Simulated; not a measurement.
## TiNi under changes of volume

One of the cells (13.574 Å³/atom); the others are scaled copies at fixed shape and fractional positions:

```
Ni Ti
1.0
     2.79989    0.00000    0.00000
    -0.00131    4.17109    0.00000
    -0.45186   -0.00906    4.64906
Ni Ti
2 2
Direct
  0.02096 0.24946 0.17805
  0.97904 0.75054 0.82195
  0.56461 0.74955 0.28832
  0.43539 0.25045 0.71168
```

The cell is a database's computed one.

* Program: an electronic-structure code
* Functional: PBEsol
* Potentials or basis: all-electron LAPW, scalar-relativistic
* Cutoff: 294 eV (chosen from the basis error)
* Basis error allowed: 0.001 eV/atom
* k mesh: 10 × 7 × 6
* Occupations: fermi-dirac, width 0.05 eV
* Spin: collinear spin, ferromagnetic start
* Starting moments: [1.0, 1.0, 1.0, 1.0] μB

| volume (Å³/atom) | energy over the lowest point (meV/atom) | pressure (GPa) | largest force (eV/Å) |
| --- | --- | --- | --- |
| 12.759 | 3.44 | 4.1 | 0.078 |
| 13.031 | 0.00 | 0.2 | 0.136 |
| 13.302 | 2.82 | -3.3 | 0.200 |
| 13.574 | ? | ? | ? |
| 13.845 | 24.72 | -9.3 | 0.309 |
| 14.117 | 42.71 | -11.8 | 0.356 |
| 14.388 | 64.74 | -14.1 | 0.398 |

**Question.** What does the run at 13.574 Å³/atom give?

**Answer.** Energy over the lowest point 11.24 meV/atom; pressure -6.5 GPa; largest force 0.257 eV/Å.

Worked out: A Birch-Murnaghan fit of order 3 (a polynomial in V^(-2/3)) to the other rows has its minimum at 13.04 Å³/atom with B0 = V·E''(V) = 176 GPa and B' = 4.2 at fixed shape and positions, which overstates the stiffness. It gives 11.27 meV/atom at 13.574 Å³/atom, against the run's 11.24, and -dE/dV = -6.5 GPa, against -6.5.

Energies are extrapolated to zero smearing.

Caveats: the starting moments weren't kept.

The runs don't all hold the same shells in valence.

Time and hardware: 7 timed runs behind this (PBEsol single point; inputs of 4 atoms) needed 1.7 to 2.1 min of wall time each (median 1.7 min), on 4 threads of Arm Neoverse V1. Launch command: `dft run input.yaml --threads 4 --pin off --max-ram 12288MiB --backend cpu --events-out ev --progress --plain --runs-dir out`. The hosts were shared, so the times are rough. The program was a development build.
